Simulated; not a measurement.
# Structure search: one ZrS₃ candidate

These are results of DFT PBE, scalar-relativistic, plane waves, PAW, not measurements. Cutoff 420 eV, Gaussian smearing, Γ-centred meshes. Cell and atoms relax first on a coarse mesh and then on a finer one. In between, the cell is made exact in the group found at 0.06 Å. In metals the finer mesh still leaves noise of several meV/atom or more. The steps can't lower the symmetry of their start. No spin polarisation in the relaxation; trial moments died out in a coarse test.

A trial structure of ZrS₃ was built thus: random cell by space group and Wyckoff sites (P4mm, No. 99). Its size is a rough estimate.

```cif
data_structure
_symmetry_space_group_name_H-M 'P4mm'
_symmetry_Int_Tables_number 99
_cell_length_a 3.8852
_cell_length_b 3.8852
_cell_length_c 6.7475
_cell_angle_alpha 90.000
_cell_angle_beta 90.000
_cell_angle_gamma 90.000
_cell_volume 101.85
loop_
_atom_site_label
_atom_site_type_symbol
_atom_site_symmetry_multiplicity
_atom_site_Wyckoff_symbol
_atom_site_fract_x
_atom_site_fract_y
_atom_site_fract_z
_atom_site_occupancy
Zr1 Zr 1 a 0.00000 0.00000 0.43077 1
S1 S 1 a 0.00000 0.00000 0.74622 1
S2 S 1 b 0.50000 0.50000 0.21562 1
S3 S 1 a 0.00000 0.00000 0.06180 1
```

Formation energies are uncorrected and refer to the elements' standard structures at the same level.

**Question.** Describe the relaxed structure.

**Answer.** The symmetry goes from P4mm (No. 99) to P4/mmm (No. 123). The volume per atom shrinks by 8.5 %, from 25.5 to 23.3 Å³. The shortest distance goes from 2.13 Å (Zr–S and S–S) to 1.96 Å (S–S). The energy falls by about 0.68 eV/atom (the start's value is from the coarse mesh). The end is written in a standard setting, so origin, axes and order of atoms can differ from the start's. Conventional cell: a = 3.687 Å, c = 6.854 Å. Zr has 2 S at 2.45 Å and 4 S at 2.61 Å; S on a site of symmetry 4mm has 1 S at 1.96 Å and 1 Zr at 2.45 Å; S on a site of symmetry 4/mmm has 4 Zr at 2.61 Å.

```cif
data_structure
_symmetry_space_group_name_H-M 'P4/mmm'
_symmetry_Int_Tables_number 123
_cell_length_a 3.6872
_cell_length_b 3.6872
_cell_length_c 6.8543
_cell_angle_alpha 90.000
_cell_angle_beta 90.000
_cell_angle_gamma 90.000
_cell_volume 93.19
loop_
_atom_site_label
_atom_site_type_symbol
_atom_site_symmetry_multiplicity
_atom_site_Wyckoff_symbol
_atom_site_fract_x
_atom_site_fract_y
_atom_site_fract_z
_atom_site_occupancy
Zr1 Zr 1 a 0.00000 0.00000 0.00000 1
S1 S 2 g 0.00000 0.00000 0.35717 1
S2 S 1 c 0.50000 0.50000 0.00000 1
```

**Question.** Give its energy and gap.

**Answer.** The energy over the elements is −0.59 eV/atom and the gap on the 12×12×8 mesh of the 4-atom cell is 0 eV (a metal).

The last run used Gaussian smearing of 0.10 eV. The reference form of S is held partly by dispersion forces, which this level lacks. Symmetry constrained the relaxation, so the result can be a saddle point. In all, the 4 runs took 96 s on 1 thread of Arm Neoverse V2, on a shared host. Another cell of ZrS3 relaxed alike, in P2_1/m (a Materials Project cell), lies 0.65 eV/atom lower, so this cell isn't the stable form at this level.
